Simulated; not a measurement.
Here is an input file for K2SnF6, space group Fm-3m. Write the same calculation for the Python package.

```yaml
crystal:
  lattice:
    - [0.0, 4.198623, 4.198623]
    - [4.198623, 0.0, 4.198623]
    - [4.198623, 4.198623, 0.0]
  atoms:
    - { symbol: K, position: [0.25, 0.25, 0.25] }
    - { symbol: K, position: [0.75, 0.75, 0.75] }
    - { symbol: Sn, position: [0.0, 0.0, 0.0] }
    - { symbol: F, position: [0.765035, 0.234965, 0.234965] }
    - { symbol: F, position: [0.234965, 0.765035, 0.765035] }
    - { symbol: F, position: [0.234965, 0.765035, 0.234965] }
    - { symbol: F, position: [0.765035, 0.234965, 0.765035] }
    - { symbol: F, position: [0.234965, 0.234965, 0.765035] }
    - { symbol: F, position: [0.765035, 0.765035, 0.234965] }
kpoints:
  mp_grid: { grid: [4, 4, 4] }
hamiltonian:
  xc: lda
scf:
  occupations: { method: fixed }
output:
  stress: true
  eigenvalues: true
```

On the command line:
```console
$ dft run input.yaml --threads 1 --pin off --max-ram 3072MiB --backend cpu --events-out ev --progress --plain --runs-dir out
Engine: dft, aarch64-unknown-linux-gnu
Pseudopotentials: kind: paw
Pseudopotential: K, paw, valence charge 9, recommended cutoff 420 eV (normal), K.paw
Pseudopotential: Sn, paw, valence charge 14, recommended cutoff 420 eV (normal), Sn.paw
Pseudopotential: F, paw, valence charge 7, recommended cutoff 420 eV (normal), F.paw
Functional definition: SPW92
  exchange = slater_x
  correlation = pw_c
Crystal: 9 atoms, lattice volume = 148.030 Å³
Basis set: ecut = 420 eV, 2891 PW (Γ)
Bands: 46, of which v1, the nominal top of the filled ones, is band 37 counted from 1 (36 counted from 0)
Symmetry: 48 space group operations
Space group: Fm-3m (ITA 225), of the structure as read, at distance tolerance 5.3e-5 Å
k-points: 8 of 64
Non-local potential: K, projectors of the file, l = 0: 3, l = 1: 2, l = 2: 2
Non-local potential: Sn, projectors of the file, l = 0: 2, l = 1: 2, l = 2: 2, l = 3: 2
Non-local potential: F, projectors of the file, l = 0: 2, l = 1: 2, l = 2: 1
PAW form: soft (Blöchl's): semilocal exchange-correlation on the pseudo side does not see the compensation charge
PAW frozen core: K, regenerated for the run's functional, and the local potential with it (the file was generated under x = pbe(κ = 0.804, μ = 0.2195149727645171), c = pbe(β = 0.06672455060314922))
PAW frozen core: Sn, regenerated for the run's functional, and the local potential with it (the file was generated under x = pbe(κ = 0.804, μ = 0.2195149727645171), c = pbe(β = 0.06672455060314922))
PAW frozen core: F, regenerated for the run's functional, and the local potential with it (the file was generated under x = pbe(κ = 0.804, μ = 0.2195149727645171), c = pbe(β = 0.06672455060314922))
PAW one-centre angular grid: K, 110 points (default); XC on 64 Gauss nodes
PAW one-centre angular grid: Sn, 590 points (default); XC on 64 Gauss nodes
PAW one-centre angular grid: F, 110 points (default); XC on 64 Gauss nodes
Initial density: superposition of atomic densities (neutral atoms: chi_scale 0, normalization atom), corrected by the library's trained network
Initial wavefunctions: pseudopotential atomic-orbital guess
Functional: x = slater, c = lda
SCF iter   1: F=—  HF=-13642.146634 eV  |F-HF|=—  |Δ(HF+E_count)|=         —  Δρ=1.69e-2  dr2=3.07e-1  ethr=1.77e-3  ⟨swp⟩=4.1  Hψ=1347  notcnv=0  defer=44
preconditioner: auto → Resta (q_TF=auto, 2.431 Å⁻¹)  ε∞=2.9  [insulator: Δε(μ)=5.205 eV  Ē_g=19.138 eV  n_scr=26 (ndim 8)  ℏωp=26.3 eV  f_vac=0.149  ε∞_Penn≈2.9]
SCF iter   2: F=—  HF=-13642.061267 eV  |F-HF|=—  |Δ(HF+E_count)|=   8.54e-2  Δρ=5.12e-3  dr2=1.28e-2  ethr=4.15e-4  ⟨swp⟩=2.1  Hψ=628  notcnv=0  defer=55
SCF iter   3: F=—  HF=-13642.057268 eV  |F-HF|=—  |Δ(HF+E_count)|=   4.00e-3  Δρ=1.98e-3  dr2=3.13e-3  ethr=1.72e-5  ⟨swp⟩=2.2  Hψ=553  notcnv=0  defer=47
automatic band count: iteration 3 solves 45 bands in place of 46: the levels show a gap, and the empty bands left out lie too high to hold charge; the band table lists the bands solved (type scf.n_extra_bands for more)
SCF iter   4: F=—  HF=-13642.056433 eV  |F-HF|=—  |Δ(HF+E_count)|=   8.35e-4  Δρ=5.09e-4  dr2=2.43e-4  ethr=4.23e-6  ⟨swp⟩=2.0  Hψ=363  notcnv=0  defer=47
SCF iter   5: F=—  HF=-13642.056389 eV  |F-HF|=—  |Δ(HF+E_count)|=   4.44e-5  Δρ=6.83e-5  dr2=6.24e-6  ethr=3.28e-7  ⟨swp⟩=3.0  Hψ=642  notcnv=0  defer=30
SCF iter   6: F=—  HF=-13642.056389 eV  |F-HF|=—  |Δ(HF+E_count)|=   1.72e-7  Δρ=1.05e-5  dr2=1.86e-7  ethr=8.43e-9  ⟨swp⟩=2.5  Hψ=588  notcnv=0  defer=16
SCF iter   7: F=-13642.056389 eV  HF=-13642.056389 eV  |F-HF|=2.05e-9  |Δ(HF+E_count)|=   2.65e-8  Δρ=2.91e-6  dr2=1.61e-8  ethr=1.35e-10  ⟨swp⟩=14.4  Hψ=1894  notcnv=0
SCF 1 converged in 7 iterations: F = -13642.056389 eV  dr2 = 1.61e-8
  greatest PAW one-centre occupation: 0.999 electrons in one spin orbital (limit 2), on the Sn atom at site 2 (counted from 0), in its partial waves of l = 2
SCF converged after 7 iterations
Free energy (F): -13642.056389 eV
Harris-Foulkes:  -13642.056389 eV  (|F-HF|=2.05e-9)
Internal energy: -13642.056389 eV  (E = F + TS)
E sigma→0 (E₀):  -13642.056389 eV
Fermi energy:    0.586531 eV
--- Per-component energies (eV) ---
  E_band       = -618.220560
  E_kinetic    = 1926.239708
  E_local      = -6367.557203  (includes V_loc(G=0)·N_el)
  E_nonlocal   = 459.656125
  E_hartree    = 2613.450027
  E_xc         = -1108.324173
  E_vxc        = -1026.565628  (∫ρ·V_xc dr)
  E_paw        = -6617.125178  (= ΣΔE_a)
  E_vpaw       = -836.907287  (= ΣTr[D̂ρ^β])
  E_aug_tail   = 0.012080  (compensation charges beyond the density's cutoff)
  E_ewald      = -4550.027183
  E_core_change = 1.619408  (= ΣΔE_core)
  E_smearing   = -0.000000  (= −TS)
  E_closure    = 0.000000  (closes the sum)
  Σ components = -13642.056389   (vs F -13642.056389, Δ=0.00e0)
--- Stress (GPa, compression-positive) ---
       -2.738027       0.000000       0.000000
       -0.000000      -2.738027      -0.000000
        0.000000      -0.000000      -2.738027
  P = ⅓ Tr σ = -2.7380 GPa (-27.380 kbar)
--- Band table (eV; the first three rows and the last of 8) ---
  k-point 0: bands = ["-24.6218", "-24.5907", "-19.7320", "-19.7320", "-19.3560", "-18.7211", "-18.7211", "-18.7211", "-17.2365", "-17.2365", "-17.2365", "-15.9109", "-15.9109", "-8.4011", "-8.4011", "-8.4011", "-8.2930", "-8.2930", "-8.2930", "-4.5772", "-2.0177", "-2.0177", "-2.0177", "-0.7678", "-0.7678", "-0.7678", "0.0143", "0.0143", "0.0143", "0.1353", "0.1353", "0.1353", "0.3012", "0.3012", "0.5865", "0.5865", "0.5865", "5.9977", "10.1625", "10.3178", "10.3178", "10.3178", "10.5838", "10.5838", "12.8289"]
  k-point 1: bands = ["-24.6160", "-24.5941", "-19.7397", "-19.7397", "-19.3382", "-18.7552", "-18.7080", "-18.7080", "-17.2363", "-17.2363", "-17.2359", "-15.9213", "-15.9213", "-8.3750", "-8.3750", "-8.3490", "-8.2977", "-8.2977", "-8.2701", "-4.4694", "-2.1364", "-1.9003", "-1.9003", "-0.8183", "-0.7130", "-0.7130", "-0.1629", "-0.1013", "-0.1013", "0.0681", "0.0922", "0.0922", "0.1990", "0.1990", "0.5094", "0.5094", "0.5272", "6.5064", "9.7744", "10.6414", "10.6414", "10.9858", "10.9992", "10.9992", "12.7152"]
  k-point 2: bands = ["-24.6040", "-24.6037", "-19.7471", "-19.7471", "-19.3180", "-18.7917", "-18.6949", "-18.6949", "-17.2361", "-17.2361", "-17.2353", "-15.9318", "-15.9318", "-8.3256", "-8.3256", "-8.3256", "-8.3256", "-8.2754", "-8.2675", "-4.3505", "-2.2615", "-1.7601", "-1.7601", "-0.8305", "-0.6276", "-0.6276", "-0.4850", "-0.2613", "-0.2613", "-0.0100", "-0.0100", "0.1097", "0.1097", "0.1413", "0.4480", "0.4727", "0.4727", "7.1018", "9.5040", "11.0289", "11.0289", "11.2325", "11.7322", "11.7322", "12.3868"]
  k-point 7: bands = ["-24.6031", "-24.6031", "-19.7656", "-19.7410", "-19.3055", "-18.7309", "-18.7270", "-18.7270", "-17.2357", "-17.2355", "-17.2355", "-15.9537", "-15.9239", "-8.3349", "-8.3234", "-8.3064", "-8.3064", "-8.2484", "-8.2447", "-4.2780", "-1.9696", "-1.8744", "-1.8744", "-0.8669", "-0.8669", "-0.4501", "-0.2393", "-0.2393", "-0.2352", "-0.2170", "-0.0794", "-0.0794", "0.0477", "0.1984", "0.2547", "0.4164", "0.4164", "7.3858", "10.2867", "10.2867", "10.9196", "11.8037", "11.8038", "11.8916", "12.6128"]
```

`k2snf6.py`
```python
"""Single point of K2SnF6 through the engine session."""

import json
import warnings

import dft as az
import numpy as np

warnings.simplefilter("ignore", az.DeckWarning)

inputs = {
    "crystal": {
        "lattice": [
            [0.0, 4.198623, 4.198623],
            [4.198623, 0.0, 4.198623],
            [4.198623, 4.198623, 0.0],
        ],
        "atoms": [
            {"symbol": "K", "position": [0.25, 0.25, 0.25]},
            {"symbol": "K", "position": [0.75, 0.75, 0.75]},
            {"symbol": "Sn", "position": [0.0, 0.0, 0.0]},
            {"symbol": "F", "position": [0.765035, 0.234965, 0.234965]},
            {"symbol": "F", "position": [0.234965, 0.765035, 0.765035]},
            {"symbol": "F", "position": [0.234965, 0.765035, 0.234965]},
            {"symbol": "F", "position": [0.765035, 0.234965, 0.765035]},
            {"symbol": "F", "position": [0.234965, 0.234965, 0.765035]},
            {"symbol": "F", "position": [0.765035, 0.765035, 0.234965]},
        ],
    },
    "kpoints": {"mp_grid": {"grid": [4, 4, 4]}},
    "hamiltonian": {"xc": "lda"},
    "scf": {"occupations": {"method": "fixed"}},
    "output": {"stress": True, "eigenvalues": True},
}

done = az.Session.from_dict(inputs).plan(threads=1).execute()
rep = done.report

energy = rep["free_energy_ev"]
print("K2SnF6: {:.6f} eV = {:.6f} Ry = {:.6f} Ha".format(energy, energy / 13.605693, energy / 27.211386))
print("Fermi level {:.4f} eV, {} k-points, {} symmetry operations".format(rep["fermi_energy_ev"], rep["n_kpoints"], rep["n_symmetry_ops"]))

gap = None if "band_edges_ev" not in rep else rep["band_edges_ev"][1] - rep["band_edges_ev"][0]
print("gap on the k mesh:", "withheld (metal, or smearing too wide to tell)" if gap is None else f"{gap:.3f} eV")
print("lowest empty less highest filled band, by band count:", round(rep["gap_by_band_count_ev"], 3), "eV")

print("band  energy (eV)  occupation, at k =", rep["kpoints_frac"][0])
for band, (e, occ) in enumerate(zip(rep["eigenvalues_ev"][0], rep["occupations"][0]), start=1):
    print(f"{band:4d} {e:12.4f} {occ:9.4f}")

# pressure is a third of the trace
stress = np.array(rep["stress_gpa"])
print(f"pressure {np.trace(stress) / 3:.3f} GPa")
print("stress tensor, GPa, positive in compression")
print(np.round(stress, 3) + 0.0)

keep = ["free_energy_ev", "energy_sigma0_ev", "fermi_energy_ev", "n_iterations", "converged", "magnetization_mub", "n_kpoints"]
with open("k2snf6.json", "w") as handle:
    json.dump({key: rep[key] for key in keep}, handle, indent=1)

used = rep["setup"]
print("cutoffs (eV):", used["ecut_ev"], used["ecutrho_ev"], " FFT grid:", used["fft_dense"])
print("cell volume {:.3f} A^3, {} symmetry operations".format(used["cell_volume_ang3"], used["n_sym_ops"]))
```

Output of `python k2snf6.py`:
```text
K2SnF6: -13642.056389 eV = -1002.672660 Ry = -501.336330 Ha
Fermi level 0.5865 eV, 8 k-points, 48 symmetry operations
gap on the k mesh: 5.411 eV
lowest empty less highest filled band, by band count: 5.411 eV
band  energy (eV)  occupation, at k = [0.0, 0.0, 0.0]
   1     -24.6218    2.0000
   2     -24.5907    2.0000
   3     -19.7320    2.0000
   4     -19.7320    2.0000
   5     -19.3560    2.0000
   6     -18.7211    2.0000
   7     -18.7211    2.0000
   8     -18.7211    2.0000
   9     -17.2365    2.0000
  10     -17.2365    2.0000
  11     -17.2365    2.0000
  12     -15.9109    2.0000
  13     -15.9109    2.0000
  14      -8.4011    2.0000
  15      -8.4011    2.0000
  16      -8.4011    2.0000
  17      -8.2930    2.0000
  18      -8.2930    2.0000
  19      -8.2930    2.0000
  20      -4.5772    2.0000
  21      -2.0177    2.0000
  22      -2.0177    2.0000
  23      -2.0177    2.0000
  24      -0.7678    2.0000
  25      -0.7678    2.0000
  26      -0.7678    2.0000
  27       0.0143    2.0000
  28       0.0143    2.0000
  29       0.0143    2.0000
  30       0.1353    2.0000
  31       0.1353    2.0000
  32       0.1353    2.0000
  33       0.3012    2.0000
  34       0.3012    2.0000
  35       0.5865    2.0000
  36       0.5865    2.0000
  37       0.5865    2.0000
  38       5.9977    0.0000
  39      10.1625    0.0000
  40      10.3178    0.0000
  41      10.3178    0.0000
  42      10.3178    0.0000
  43      10.5838    0.0000
  44      10.5838    0.0000
  45      12.8289    0.0000
pressure -2.738 GPa
stress tensor, GPa, positive in compression
[[-2.738  0.     0.   ]
 [ 0.    -2.738  0.   ]
 [ 0.     0.    -2.738]]
cutoffs (eV): 420.0 1680.0  FFT grid: [40, 40, 40]
cell volume 148.030 A^3, 48 symmetry operations
```

Absolute energies stand on the zero of these potentials, so only differences at equal settings mean something. A total without «per atom» is that of the cell as typed. Semilocal gaps usually lie well under measured ones. The Fermi level of a run with fixed occupations marks the highest occupied state on its mesh, not mid-gap. The zero of the levels is a convention of the potentials, so an absolute Fermi energy is no work function. This cell is a computed structure, which may not be the phase found in nature. Levels are Kohn-Sham eigenvalues on this mesh, without spin-orbit coupling. Run time: 4 s on 1 thread of Arm Neoverse V1 (shared host), peak memory 0.44 GiB.

(Lines on the test bed's own set-up are left out of the output.)
